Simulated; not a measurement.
PbO (Litharge): the effect of functional

The system is PbO (Litharge).

```xyz
4
Lattice="4.0164 0.0000 0.0000 0.0000 4.0164 0.0000 0.0000 0.0000 5.0432" Properties=species:S:1:pos:R:3 pbc="T T T"
Pb    2.0082    0.0000    3.8328
Pb    0.0000    2.0082    1.2104
O     2.0082    2.0082    0.0000
O     0.0000    0.0000    0.0000
```

The cell isn't the ideal one: volume scaled by 1.02.

Alike in all runs:

```yaml
Program: an electronic-structure code
Task: single point
Potentials_or_basis: built-in PAW
k_mesh: 7 × 7 × 6
Occupations: fermi-dirac, width 0.05 eV
Spin: no spin polarisation
```

Question: One run gave: gap on the mesh 1.41 eV; pressure -5.1 GPa; largest force 0.84 eV/Å. Which functional did it use?
A. r2SCAN
B. LDA
C. PBE

Answer: B.

```csv
functional,cutoff,gap on the mesh (eV),pressure (GPa),largest force (eV/Å)
LDA,420 eV (not typed: the program's choice for these potentials),1.41,-5.1,0.84
r2SCAN,500 eV (not typed: the program's choice for these potentials),1.74,-1.9,0.65
PBE,420 eV (not typed: the program's choice for these potentials),1.44,1.3,0.26
```

Caveats: odd divisions of the mesh miss points on the zone boundary, where band edges often lie, so the gap on the mesh can be too wide; spin-orbit coupling is left out, which as a rule narrows the gap of such compounds by several tenths of an eV; the PAW data sets come from PBE, with cores solved anew for the run's functional, which leaves a small shift of forces and pressure (some runs).

A k mesh can miss the band edges.

Wall time of the runs with 4 atoms in the input: PBE single point, 1.4 s; LDA single point, 1.5 s; r2SCAN single point, 4.2 s. They ran on 2 threads of Intel Xeon Platinum 8488C (Sapphire Rapids). Launch command: `dft run input.yaml --threads 2 --pin off --max-ram 5632MiB --backend cpu --events-out ev --progress --plain --runs-dir out`. The times give a sense of scale, and aren't a controlled comparison. The hosts were shared with other jobs. The program was a development build.
